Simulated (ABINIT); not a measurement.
The system is CaF2 (Fluorite).

```
Ca F
1.0
     0.00000    2.73100    2.73100
     2.73100    0.00000    2.73100
     2.73100    2.73100    0.00000
Ca F
1 2
Direct
  0.00000 0.00000 0.00000
  0.75000 0.75000 0.75000
  0.25000 0.25000 0.25000
```

Base run:

| Property | Result |
| --- | --- |
| Program | ABINIT 10.8.3 (patched build) |
| Functional | PBEsol |
| Potentials or basis | JTH PAW PBE v2.0 |
| Cutoff | 626 eV |
| k mesh | 5 × 5 × 5 |
| Occupations | fermi-dirac, width 0.05 eV |
| Spin | no spin polarisation |

Its results: band gap on the k mesh 7.16 eV, indirect (least direct gap 7.36 eV); pressure -2.1 GPa.

Problem. The run is repeated on the same cell with these changes: k mesh from 5 × 5 × 5 to 6 × 6 × 6. What comes out?

Solution. Band gap on the k mesh 7.10 eV, indirect (least direct gap 7.36 eV); pressure -2.1 GPa.

Caveats: the PAW data sets were made with another functional, which shifts forces and pressure a little; an odd mesh through Γ misses points on the zone boundary, where band edges often lie (some runs).

Time and hardware: of two timed runs behind this (PBEsol single point; inputs of 3 atoms), the shorter needed 23 s of wall time and the longer 29 s, on one thread of Arm Neoverse N1. Launch command: `abinit run.abi > log 2>&1`. The hosts were shared with other jobs.
